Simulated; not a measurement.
**Na2Cl: single point with PBE**

Crystal: Na2Cl.

```
Cl Na
1.0
     3.21579   -6.63187    0.00000
     3.21579    6.63187    0.00000
     0.00000    0.00000    4.02738
Cl Na
2 4
Direct
  0.84065 0.15935 0.00000
  0.15935 0.84065 0.00000
  0.30359 0.69641 0.50000
  0.69641 0.30359 0.50000
  0.00000 0.00000 0.50000
  0.50000 0.50000 0.00000
```

The cell comes from a database or a generator and needn't be the stable form of this composition.

```yaml
Program: an electronic-structure code
Task: single point
Functional: PBE
Potentials_or_basis: built-in PAW
Cutoff: "420 eV (not typed: the program's choice for these potentials)"
k_mesh: 5 × 5 × 7
Occupations: fermi-dirac, width 0.05 eV
Spin: no spin polarisation
```

- Pressure: 0.1 GPa
- Largest force: 0.081 eV/Å
- Band gap on the k mesh: none (metal or under the smearing width)

Forces in eV/Å, atoms in the order of the input:
```
Cl   0.000 -0.038  0.000
Cl   0.000  0.038  0.000
Na   0.000  0.081  0.000
Na   0.000 -0.081  0.000
Na   0.000  0.000  0.000
Na   0.000  0.000  0.000
```

Stress tensor (GPa, compression positive):
```
 0.25  0.00  0.00
 0.00  0.05  0.00
 0.00  0.00 -0.08
```

Levels at points of the mesh, in eV from the Fermi level:
```tsv
k point	band 22	band 23	band 24	band 25	band 26	band 27	band 28	band 29
(0.00, 0.00, 0.00)	-4.54	-4.54	-4.41	-2.13	0.83	1.90	2.25	3.67
```

It took 10 s on 2 threads of Intel(R) Xeon(R) Processor @ 2.50GHz (Skylake/Cascade Lake), on a shared host, peak memory 0.5 GiB.
